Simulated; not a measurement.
Runs of the program on AgAu. Symmetry: R-3m, No. 166, trigonal system. The conventional cell has a = 2.915 Å, b = 2.915 Å, c = 14.192 Å, α = 90.00°, β = 90.00°, γ = 120.00°. Au (site symmetry -3m) has 6 Ag at 2.90 Å and 6 Au at 2.92 Å as nearest neighbours. Ag (site symmetry -3m) has 6 Au at 2.90 Å and 6 Ag at 2.92 Å as nearest neighbours. The cell comes from a database or a generator and needn't be the stable form of this composition.

| task | level | potentials or basis | spin | k mesh | cutoff (eV) | basis error allowed | pressure (GPa) | V0 of scaled cells (Å³/atom) | B0 (GPa) |
| --- | --- | --- | --- | --- | --- | --- | --- | --- | --- |
| band structure | LDA | all-electron LAPW, scalar-relativistic | off | 11 × 11 × 11 | 242 | 0.001 eV/atom | (a) | - | - |
| single point | PBEsol | all-electron LAPW, scalar-relativistic | off | 11 × 11 × 11 | 242 | 0.001 eV/atom | -4.8 | - | - |
| band structure | r2SCAN | all-electron LAPW, scalar-relativistic | off | 11 × 11 × 11 | 242 | 0.001 eV/atom | -0.3 | - | - |
| equation of state | r2SCAN | all-electron LAPW, scalar-relativistic | off | 11 × 11 × 11 | - | 0.001 eV/atom | - | 17.37 | (b) |
| equation of state | PBEsol | all-electron LAPW, scalar-relativistic | off | 11 × 11 × 11 | - | 0.001 eV/atom | - | 16.79 | 146 |
| band structure | PBEsol | all-electron LAPW, scalar-relativistic | off | 8 × 8 × 8 | 242 | 0.001 eV/atom | -4.5 | - | - |
| equation of state | PBEsol | all-electron LAPW, scalar-relativistic | off | 11 × 11 × 11 | - | 0.0005 eV/atom | - | 16.79 | 146 |
| band structure | PBEsol | all-electron LAPW, relativistic spinors | SOC, no magnetisation | 8 × 8 × 8 | 242 | 0.001 eV/atom | -5.2 | - | - |

Alike in all rows: cell as given; smearing fermi-dirac 0.05 eV.

Q: Estimate the missing entries.

A: (a) -9.3; (b) 129.

Caveats: the cell was scaled at fixed shape and fractional positions, which overstates the stiffness of a crystal with free parameters, most of all of layers and chains (some runs); the k mesh is thin for a metal, which can move the energy by tens of meV per atom (some runs).

Not every run made on this cell is shown here.

Wall times with 2 atoms in the input: PBEsol band structure, 45 s; PBEsol single point, 53 s; LDA band structure, 60 s; r2SCAN band structure, 82 s; PBEsol band structure with spin-orbit coupling, 6.5 min; PBEsol equation of state (2 runs), 6.4 to 13 min each; r2SCAN equation of state, 16 min. They ran on one thread of various Arm Neoverse and Intel Xeon processors. This isn't a like-for-like benchmark. The hosts were shared, so the times are rough. The program was a development build.
